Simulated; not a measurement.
The cell is RbSrCO3F (from a published structure); cell and atoms were relaxed with r2SCAN. The symmetry is P-6m2 (No. 187, hexagonal); a = 5.291 Å, c = 4.794 Å in the conventional setting, 16.60 Å³ an atom. Rb is surrounded by 6 O at 2.98 Å and 3 F at 3.05 Å; Sr is surrounded by 2 F at 2.40 Å and 6 O at 2.66 Å; C is surrounded by 3 O at 1.29 Å; O is surrounded by 1 C at 1.29 Å and 2 Sr at 2.66 Å and 2 Rb at 2.98 Å; F is surrounded by 2 Sr at 2.40 Å and 3 Rb at 3.05 Å.

```cif
data_structure
_symmetry_space_group_name_H-M 'P-6m2'
_symmetry_Int_Tables_number 187
_cell_length_a 5.2908
_cell_length_b 5.2908
_cell_length_c 4.7942
_cell_angle_alpha 90.000
_cell_angle_beta 90.000
_cell_angle_gamma 120.000
_cell_volume 116.22
loop_
_atom_site_label
_atom_site_type_symbol
_atom_site_symmetry_multiplicity
_atom_site_Wyckoff_symbol
_atom_site_fract_x
_atom_site_fract_y
_atom_site_fract_z
_atom_site_occupancy
Rb1 Rb 1 c 0.33333 0.66667 0.00000 1
Sr1 Sr 1 f 0.66667 0.33333 0.50000 1
C1 C 1 b 0.00000 0.00000 0.50000 1
O1 O 3 k 0.14067 0.28134 0.50000 1
F1 F 1 e 0.66667 0.33333 0.00000 1
```

The questions ask for values computed with a plane-wave code on this geometry. Non-magnetic calculation; the starting structure is a published one, and the numbers are computed.

Given (6×6×6 mesh): r2SCAN gives an indirect gap of 4.770 eV, from A to Γ; the least direct gap is 4.773 eV at Γ. Least and direct gap differ so little that the kind isn't settled.

Task: Estimate the gap with PBE+SOC on 6×6×6.

Result: PBE+SOC gives an indirect gap of 4.25 eV, from A to Γ; the least direct gap is 4.26 eV at Γ. Least and direct gap differ so little that the kind isn't settled. Spin-orbit coupling itself accounts for 0.00 eV. The gap differs by -0.52 eV from r2SCAN's.

Task: How does the gap change from r2SCAN to HSE06 (6×6×4)?

Result: The HSE06 gap is indirect, 5.958 eV (A to Γ), below the direct gap of 5.961 eV at Γ. Least and direct gap differ so little that the kind isn't settled. The gap differs by +1.19 eV from r2SCAN's.

Task: How does the gap change from r2SCAN to PBE0 (6×6×4)?

Result: With PBE0 the valence top lies at A and the conduction bottom at Γ, 6.720 eV higher; the smallest vertical gap, at Γ, is 6.723 eV. Least and direct gap differ so little that the kind isn't settled. The gap differs by +1.95 eV from r2SCAN's.

Task: What does G0W0@PBE with 346 empty bands, a screening cutoff of 120 eV and a 6×6×4 mesh give?

Result: 6.51 eV (PBE's gap over the path plus the quasiparticle shift read on the mesh). G0W0 moves the gap on the mesh from 4.25 eV (PBE) to 6.51 eV (A to Γ). Renormalisation factors Z lie between 0.79 and 0.88. G0W0 here is at a finite number of bands, screening cutoff and k mesh, not at the basis limit.

Only the levels marked +SOC include spin-orbit coupling.

The meshes of the hybrids are coarse, so their gaps aren't converged to the digits shown.
